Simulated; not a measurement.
## Ta2Sn2O7: gradients before and after relaxing the atoms

Start: a COD entry, taken as it stands.

Space group Fd-3m:1 (No. 227); a = 10.4700 Å.

| site | Wyckoff | site symmetry | x | y | z |
| --- | --- | --- | --- | --- | --- |
| Ta | 16d | .-3m | 0.1250 | 0.1250 | 0.6250 |
| Sn | 16c | .-3m | 0.6250 | 0.6250 | 0.1250 |
| O9 | 8a | -43m | 0.5000 | 0.5000 | 0.0000 |
| O11 | 48f | 2.mm | 0.2000 | 0.5000 | 0.0000 |

One atom of each set is listed; the run and its k-mesh use a cell of 22 atoms with edges of 7.40, 7.40, 7.40 Å.

Level of theory: DFT, r2SCAN, plane waves and PAW, scalar-relativistic, 500 eV cutoff, Γ-centred 4×4×4 k-points, Fermi–Dirac smearing 0.01 eV.

The largest force at the start is 1.3 eV/Å. Relaxing the ions at fixed cell moves them by 0.102 Å at most (atom 12, O) and 0.076 Å rms. End positions:

Ta (0.1250, 0.1250, 0.6250)
Sn (0.6250, 0.6250, 0.1250)
O9 (0.5000, 0.5000, 0.0000)
O11 (0.1902, 0.5000, 0.0000)

```json
{"site": "Ta", "moved (Å)": "0.000", "first shell before": "6 O at 2.01 Å", "first shell after": "6 O at 1.97 Å", "V_zz before (10²¹ V/m²)": "19.29", "η before": "0.00"}
{"site": "Sn", "moved (Å)": "0.000", "first shell before": "8 O at 2.27–2.60 Å", "first shell after": "8 O at 2.27–2.68 Å", "V_zz before (10²¹ V/m²)": "-23.7", "η before": "0.00"}
{"site": "O11", "moved (Å)": "0.102", "first shell before": "2 Ta at 2.01 Å, angle 134°", "first shell after": "2 Ta at 1.97 Å, angle 139°", "V_zz before (10²¹ V/m²)": "0.88", "η before": "0.87"}
```

Problem. How do the gradients change?

Solution. 

| site | V_zz after | η after | change of V_zz |
| --- | --- | --- | --- |
| Ta | 3.56 | 0.00 | -15.73 |
| Sn | -25.1 | 0.00 | -1.45 |
| O11 | -0.20 | 0.42 | – |

The largest change of V_zz along a kept axis is on Ta, from 19.29 to 3.56. In per cent, |V_zz| changes by -82 on Ta, +6 on Sn (all sites that start above 0.5, bar those whose gradient vanishes or changes sign or whose main axis turns by over 40°). On O11 the largest principal value lies along another axis in the second run, so the two V_zz can't be compared directly. Sites without a gradient aren't listed.

Without spin–orbit coupling the gradients at and beside Ta can be off by some per cent, at some sites by more. With these PAW files V_zz is typically within 2 to 3 % of all-electron values, but misses above 10 % occur on Sn, Ta.
Before: With a gap of 1.0 eV on this mesh, small gradients can still move by 0.1 × 10²¹ V/m² or more as the k-mesh gets denser.
After: At this cell the r2SCAN pressure is 8 GPa, so with r2SCAN the cell would grow if it were relaxed.

Of two timed runs behind this (inputs of 22 atoms), the shorter needed 31 s of wall time and the longer 92 s, on 4 threads of Arm Neoverse N1. Launch command: `dft run input.yaml --threads 4 --pin off --max-ram 8192MiB --backend cpu --events-out ev --progress --plain --runs-dir out`. The hosts were shared, so the times are rough. The program was a development build.
